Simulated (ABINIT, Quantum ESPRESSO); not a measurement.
**SiC: electronic dielectric constant by level of theory**

**What was measured.** The electronic dielectric constant of SiC (Moissanite 3C) (F-43m) is reported as 6.49 (arxiv:astro-ph/9903031). The runs below try to reproduce it.

It takes space group F-43m (No. 216, cubic). The conventional cell has a = 4.358 Å, b = 4.358 Å, c = 4.358 Å, α = 90.00°, β = 90.00°, γ = 90.00°. Around Si (site symmetry -43m) lie 4 C at 1.89 Å. C (site symmetry -43m) is surrounded by 4 Si at 1.89 Å.

| rung | level | program and potentials | cutoff (eV) | k mesh | smearing | task | core time | chip | electronic dielectric constant | miss | notes |
| --- | --- | --- | --- | --- | --- | --- | --- | --- | --- | --- | --- |
| LDA | LDA | Quantum ESPRESSO, GBRV 1.5 LDA | 612 | 6 × 6 × 6, shifted | fixed | phonons | 33 s | Intel Xeon 6975P-C Granite Rapids | 6.92 | +6.6 % | cell relaxed first (10.14 Å³/atom) |
| GGA | PBE | Quantum ESPRESSO, PseudoDojo 0.4.1 SR PBE standard | 1116 | 6 × 6 × 6, shifted | fixed | phonons | 43 s | Intel Xeon 6975P-C Granite Rapids | 6.92 | +6.6 % | - |
| GGA | WC | Quantum ESPRESSO, PseudoDojo 0.4.1 SR PBE standard | 1116 | 6 × 6 × 6, shifted | fixed | phonons | 51 s | Intel Xeon 6975P-C Granite Rapids | 7.03 | +8.3 % | potentials made for PBE; cell relaxed first (10.41 Å³/atom) |
| GGA | RPBE | Quantum ESPRESSO, PseudoDojo 0.4.1 SR PBE standard | 1116 | 6 × 6 × 6, shifted | fixed | phonons | 56 s | Intel Xeon 6975P-C Granite Rapids | 6.93 | +6.8 % | potentials made for PBE; cell relaxed first (10.54 Å³/atom) |
| GGA | PBE | Quantum ESPRESSO, SSSP 1.3 efficiency PBE | 748 | 6 × 6 × 6, shifted | fixed | phonons | 64 s | Intel Xeon 6975P-C Granite Rapids | 7.01 | +8.0 % | cell relaxed first (10.51 Å³/atom) |
| GGA | PBEsol | ABINIT, PseudoDojo NC SR PBEsol v0.4 stringent | 1007 | 4 × 4 × 4, 4 shifts | fixed | dielectric tensor | - | Intel Xeon Platinum 8488C Sapphire Rapids | 7.17 | +10.5 % | - |
| GGA | PBE | ABINIT, PseudoDojo NC SR PBE v0.4.1 standard | 1007 | 4 × 4 × 4, 4 shifts | fixed | dielectric tensor | - | Intel Xeon | 7.05 | +8.6 % | - |
| GGA + dispersion | PBE+D2 | Quantum ESPRESSO, PseudoDojo 0.4.1 SR PBE standard | 1116 | 6 × 6 × 6, shifted | fixed | phonons | 1.8 min | Intel Xeon Platinum 8488C Sapphire Rapids | 6.92 | +6.6 % | cell relaxed first (10.32 Å³/atom) |
| GGA + dispersion | PBE+D3(BJ) | Quantum ESPRESSO, PseudoDojo 0.4.1 SR PBE standard | 1116 | 6 × 6 × 6, shifted | fixed | phonons | 1.8 min | Intel Xeon Platinum 8488C Sapphire Rapids | 6.91 | +6.5 % | cell relaxed first (10.28 Å³/atom) |
| LDA | LDA | ABINIT, PseudoDojo NC SR LDA v0.4.1 standard | 1007 | 4 × 4 × 4, 4 shifts | fixed | phonon dispersion | - | AMD EPYC 9R45 Zen 5 | 7.07 | +8.9 % | - |
| LDA | LDA | ABINIT, PseudoDojo NC SR LDA v0.4.1 standard | 1007 | 6 × 6 × 6, 4 shifts | fixed | dielectric tensor | - | Arm Neoverse V2 | 6.94 | +6.9 % | - |
| non-local van der Waals functional | rPW86PBE+rVV10 | Quantum ESPRESSO, PseudoDojo 0.4.1 SR PBE standard | 1116 | 6 × 6 × 6, shifted | fixed | phonons | 3.7 min | Intel Xeon Platinum 8488C Sapphire Rapids | 6.88 | +6.0 % | potentials made for PBE; cell relaxed first (10.71 Å³/atom) |
| non-local van der Waals functional | vdW-DF-cx | Quantum ESPRESSO, PseudoDojo 0.4.1 SR PBE standard | 1116 | 6 × 6 × 6, shifted | fixed | phonons | 4.6 min | Arm Neoverse V2 | 6.95 | +7.1 % | potentials made for PBE |
| GGA | PBEsol | ABINIT, PseudoDojo NC SR PBEsol v0.4.1 standard | 1007 | 6 × 6 × 6, 4 shifts | fixed | dielectric tensor | - | Intel Xeon | 7.03 | +8.3 % | - |
| non-local van der Waals functional | rev-vdW-DF2 | Quantum ESPRESSO, PseudoDojo 0.4.1 SR PBE standard | 1116 | 6 × 6 × 6, shifted | fixed | phonons | 6 min | Arm Neoverse V2 | 6.94 | +6.9 % | potentials made for PBE; cell relaxed first (10.50 Å³/atom) |
| LDA | LDA | Quantum ESPRESSO, PseudoDojo 0.4.1 SR LDA standard | 1116 | 6 × 6 × 6, shifted | fixed | phonons and Raman activities | 19 min | Arm Neoverse V1 | 6.88 | +6.0 % | cell relaxed first (10.11 Å³/atom) |

Times are single runs on shared hosts and different chips, so they are rough; meshes, cutoffs and the tasks' sizes weigh on the time. All rows: no spin polarisation. Smearing widths are in eV. The cell comes from a database and isn't always the measured one. Meshes differ between rows, which moves values too. All levels ran on this one cell, unrelaxed unless noted. Meshes are those of the run's cell of 2 atoms unless a note names another. Misses use the values as printed. Runs on faulty files, with rough fits or with known faults for this quantity aren't shown. No row holds spin-orbit coupling.

By rung: LDA in relaxed cells 6.88 to 6.92; LDA 6.94 to 7.07; GGA 6.92 to 7.17; GGA in relaxed cells 6.93 to 7.03; GGA + dispersion in relaxed cells 6.91 to 6.92; non-local van der Waals functional in relaxed cells 6.88 to 6.94; non-local van der Waals functional 6.95. Measured: 6.49 (arxiv:astro-ph/9903031). Closest is LDA with Quantum ESPRESSO, PseudoDojo 0.4.1 SR LDA standard (+6.0 %), and PBE misses by +6.6 % to +8.6 % on plain settings. The runs are for a static lattice, while measurements hold temperature and zero-point motion.

Every run makes SiC too polarisable, with values from 6.88 to 7.17 against the measured 6.49. The electronic response comes from virtual transitions out of bonding states weighted towards the more electronegative carbon into antibonding states with more silicon character. Local and semilocal functionals place these states too close together, and their exchange-correlation response lacks the long-range part that would offset this, which probably accounts for most of the shared excess.

The non-local van der Waals functionals don't escape it, as their added correlation targets weak interactions rather than the gap. Pairwise dispersion terms can act here only through the geometry, and they leave the PBE result almost unchanged. Cell volume doesn't order the results either: the relaxed cells of 10.11 and 10.71 Å³/atom both give 6.88.

With the same LDA potentials and cell, the denser mesh lowers the value from 7.07 to 6.94, a shift as large as many of the gaps between functionals. The calculations therefore support a common overestimate, but not a ranking of functionals, and LDA's closest value, tied with rPW86PBE+rVV10 at 6.88, isn't evidence of a better description of screening.

The version of Quantum ESPRESSO was 7.5.
